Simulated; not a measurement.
Clean, relaxed (100) surface of Sn, space group I4/mmm (No. 139) (top face towards +c; atoms held fixed, by place in the list: 1, 2):

```xyz
5
Lattice="3.2347 0.0000 0.0000 0.0000 5.0678 0.0000 0.0000 0.0000 23.4693" Properties=species:S:1:pos:R:3 pbc="T T T"
Sn    1.6173    2.5339    8.5000
Sn    0.0000    0.0000   10.1173
Sn    1.6173    2.5339   11.5802
Sn    0.0000    0.0000   13.3537
Sn    1.6173    2.5339   14.6268
```

Theory: DFT PBEsol, scalar-relativistic, plane waves, PAW. Cutoff 420 eV; k points 9×6×1 on the computed 5-atom cell (Γ-centred); Gaussian smearing, width 0.10 eV; no spin polarisation. The cell repeats along c with a dipole correction in the vacuum.

CO is adsorbed on the top face, one adsorbate per 16.4 Å², and relaxed from 3 starting sites (fractions of a and b). E_ads counts from the clean slab and the free adsorbate (spin-polarised where it has unpaired electrons); negative means bound. Heights count from the highest slab atom after relaxation. With the adsorbate the cell is lengthened along c to keep the vacuum.

```tsv
start	ends at	E_ads (eV)	height (Å)
top (Sn) at (0.50, 0.50)	not bound	0.02	4.08
bridge (Sn-Sn) at (0.00, 0.50)	not bound	-0.03	2.39
hollow (over Sn) at (0.00, 0.00)	not bound	-0.06	2.16
```

It doesn't bind at this level of theory (ends above -0.1 eV count as unbound; no dispersion correction). Neighbouring adsorbates stand only 3.2 Å apart, and their interaction, mostly repulsion this close, counts into E_ads, so a lone one may still bind weakly.

Each end is the local minimum or symmetric point that its start leads to. The slab is only 6.5 Å thick, so the energies aren't converged with thickness.

The reference crystal is a form of Sn, which isn't its usual structure.

Wall times, where recorded: PBEsol cell relaxation, 20 s on one thread; PBEsol relaxation (5 runs, 2 to 7 atoms), 42 s to 3 min each on 1 to 2 threads. They ran on various Arm Neoverse and Intel Xeon processors (where recorded). Launch command of the longest: `dft run input.yaml --threads 2 --pin off --max-ram 5120MiB --backend cpu --events-out ev --progress --plain --runs-dir out`. Each time covers all that its run computed. Some hosts were shared, and the program was a development build.
